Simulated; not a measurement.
ScF₃: pressure against volume

ScF₃, Pm-3m, a = 3.973 Å. The structure is a COD entry; whether it is the stable form wasn't checked. The program: LDA, PAW, 420 eV, Γ-centred 6×6×6 mesh on 4 atoms, Gaussian smearing 0.02 eV; no spin polarisation. Symmetry fixes shape and atoms, so the cell is only scaled; pressure is positive in compression.

| V (Å³/atom) | P (GPa) |
| --- | --- |
| 14.737 | ? |
| 15.208 | 3.46 |
| 15.678 | -0.01 |
| 16.148 | -2.96 |
| 16.619 | -5.47 |

Q: Take V0 = 15.678 Å³/atom, count pressures from its P0 = -0.01 GPa, fit the third-order Birch–Murnaghan form to the other rows, and predict the missing pressure.

A: With the Eulerian strain f = ½[(V0/V)^(2/3) − 1] and y = (P − P0)/[3f(1 + 2f)^(5/2)], the form is the line y = B0 + 1.5 B0 (B0′ − 4) f. Rows (f, y): 0.01025, 107.3; -0.00975, 105.9; -0.01906, 105.2. Means f = -0.006187, y = 106.13; Σ(Δf)² = 0.0004486, ΣΔfΔy = 0.03202; the slope is their ratio. y = 106.6 + 71.39 f GPa, so B0 = 106.6 GPa and B0′ = 4 + 2 × (71.39)/(3 × 106.6) = 4.45. At V = 14.737, f = 0.02106, y = 108.10 and P = 7.56 GPa. The run gave 7.55 GPa, so the fit is 0.01 GPa too high, a small miss on the scale of the series. The form still works here, 33 % of the fitted range beyond its end.

Wall time of the runs with 4 atoms in the input, where recorded: LDA single point (4 runs), 0.74 to 0.92 s each; LDA cell relaxation, 5.2 s. They ran on one thread of Intel Xeon 6975P-C (Granite Rapids). This isn't a like-for-like benchmark. The hosts were shared, and the program was a development build.
